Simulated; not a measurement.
**Property card for HgTe**

Theory: DFT r2SCAN, scalar-relativistic, plane waves, PAW.

Cutoff 500 eV; k points 6×6×4 on the computed 6-atom cell (Γ-centred); Gaussian smearing, width 0.02 eV; no spin polarisation.

The structure is relaxed at this level of theory with its symmetry kept. This form isn't the usual stable structure of the compound.

```xyz
6
Lattice="4.6750 0.0000 0.0000 -2.3375 4.0487 0.0000 0.0000 0.0000 10.3861" Properties=species:S:1:pos:R:3 pbc="T T T"
Hg    0.7222    1.2509    0.0000
Hg   -1.6153    2.7978    6.9240
Hg    3.2306    0.0000    3.4620
Te    1.1428    1.9794    5.1930
Te   -1.1947    2.0693    1.7310
Te    2.3894    0.0000    8.6551
```

| Property | Result |
| --- | --- |
| Space group | P3_121 (No. 152) |
| Volume per atom | 32.76 Å³ |
| Formation energy from the elements' standard states (Br, Hg as crystals; uncorrected) | -0.167 eV/atom |
| Generalised Kohn–Sham band gap | 0.96 eV, indirect from A to Γ |
| Löwdin character of the top 1 eV of the valence band | Te 5p 88 % |
| Löwdin character of the lowest 1 eV of the conduction band | Te 5p 49 %, Hg 6s 31 %, unprojected 14 % |
| Electron masses at the edge by Cartesian direction of the standard setting (m_e; degenerate bands sorted by energy; no spin-orbit coupling) | x: 0.63; y: 0.63; z: 0.26 |
| Hole masses at the edge by Cartesian direction of the standard setting (m_e; degenerate bands sorted by energy; no spin-orbit coupling) | x: 0.54; y: 0.54; z: 1.5 |
| Bader charges (e) | Hg (3 in the cell) 0.17, Te (3 in the cell) -0.17 |

Spin-orbit coupling is left out, which matters for the bands of heavy elements.

Cost: 9 of the runs behind this needed 20 s to 3 min of wall time each (median 2.1 min), on one thread of Intel Xeon 6975P-C (Granite Rapids), where recorded. Of these: r2SCAN fixed-volume relaxation (4 runs), 2 to 2.3 min each; r2SCAN single point, 2.8 min; r2SCAN cell relaxation, 3 min. Each time covers all that its run computed. Some hosts were shared, and the program was a development build.
